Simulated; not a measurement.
Input, command and steps of a relaxation.

```yaml
crystal:
  lattice:
    - [-2.1809063742, 2.1809063742, 5.5292082029]
    - [2.1809063742, -2.1809063742, 5.5292082029]
    - [2.1809063742, 2.1809063742, -5.5292082029]
  atoms:
    - { symbol: Sr, position: [0.0, 0.0, 0.0] }
    - { symbol: Al, position: [0.75, 0.25, 0.5] }
    - { symbol: Al, position: [0.25, 0.75, 0.5] }
    - { symbol: Al, position: [0.3842147664, 0.3842147664, 0.0] }
    - { symbol: Al, position: [0.6157852336, 0.6157852336, 0.0] }
basis:
  ecutwfc: 420
kpoints:
  mp_grid: { grid: [12, 12, 12] }
hamiltonian:
  xc: pbe
scf:
  occupations: { method: gaussian, width: 0.1 }
output:
  forces: true
  stress: true
  eigenvalues: true
relax:
  adjacent_minimum: "off"
  f_tol: 0.01
  max_steps: 30
  cell: { stress_tol: 0.1, fix: [volume] }
```

```bash
dft run input.yaml --threads 1 --pin off --max-ram 2560MiB --backend cpu --events-out ev --progress --plain --runs-dir out
```

Computed with DFT PBE, scalar-relativistic, plane waves, PAW.

The volume is held at 0.94 times that of the relaxed cell.

Of 4 frames 3 are shown, positions in Å and forces in eV/Å; the SCF threshold varies from step to step. Steps run on the plane waves of an earlier cell, with a Pulay correction in the pressure. The basis is chosen afresh for the last frame, the zero of the energies, and at times for earlier ones too; energy and pressure step there, also at an unchanged geometry.

```xyz
5
Lattice="-2.1809 2.1809 5.5292 2.1809 -2.1809 5.5292 2.1809 2.1809 -5.5292" Properties=species:S:1:pos:R:3:forces:R:3 pbc="T T T" step=1 free_energy_over_end_meV_per_atom=0.11 pressure_GPa=3.80
Sr    0.0000    0.0000    0.0000    0.0000    0.0000    0.0000
Al    0.0000    2.1809    2.7646    0.0000    0.0000    0.0000
Al    2.1809    0.0000    2.7646    0.0000    0.0000    0.0000
Al    0.0000    0.0000    4.2488    0.0000    0.0000    0.0536
Al    0.0000    0.0000    6.8096    0.0000    0.0000   -0.0536
5
Lattice="-2.1770 2.1770 5.5490 2.1770 -2.1770 5.5490 2.1770 2.1770 -5.5490" Properties=species:S:1:pos:R:3:forces:R:3 pbc="T T T" step=2 free_energy_over_end_meV_per_atom=0.01 pressure_GPa=3.74
Sr    0.0000    0.0000    0.0000    0.0000    0.0000    0.0000
Al    0.0000    2.1770    2.7745    0.0000    0.0000    0.0000
Al    2.1770    0.0000    2.7745    0.0000    0.0000    0.0000
Al    0.0000    0.0000    4.2702    0.0000    0.0000   -0.0148
Al    0.0000    0.0000    6.8278    0.0000    0.0000    0.0148
5
Lattice="-2.1777 2.1777 5.5453 2.1777 -2.1777 5.5453 2.1777 2.1777 -5.5453" Properties=species:S:1:pos:R:3:forces:R:3 pbc="T T T" step=4 free_energy_over_end_meV_per_atom=0.00 pressure_GPa=3.75
Sr    0.0000    0.0000    0.0000    0.0000    0.0000    0.0000
Al    0.0000    2.1777    2.7726    0.0000    0.0000    0.0000
Al    2.1777    0.0000    2.7726    0.0000    0.0000    0.0000
Al    0.0000    0.0000    4.2661    0.0000    0.0000   -0.0001
Al    0.0000    0.0000    6.8245    0.0000    0.0000    0.0001
```

It took 32 s on 1 thread of Intel(R) Xeon(R) 6975P-C (Granite Rapids), with other jobs on the host, peak memory 0.59 GiB.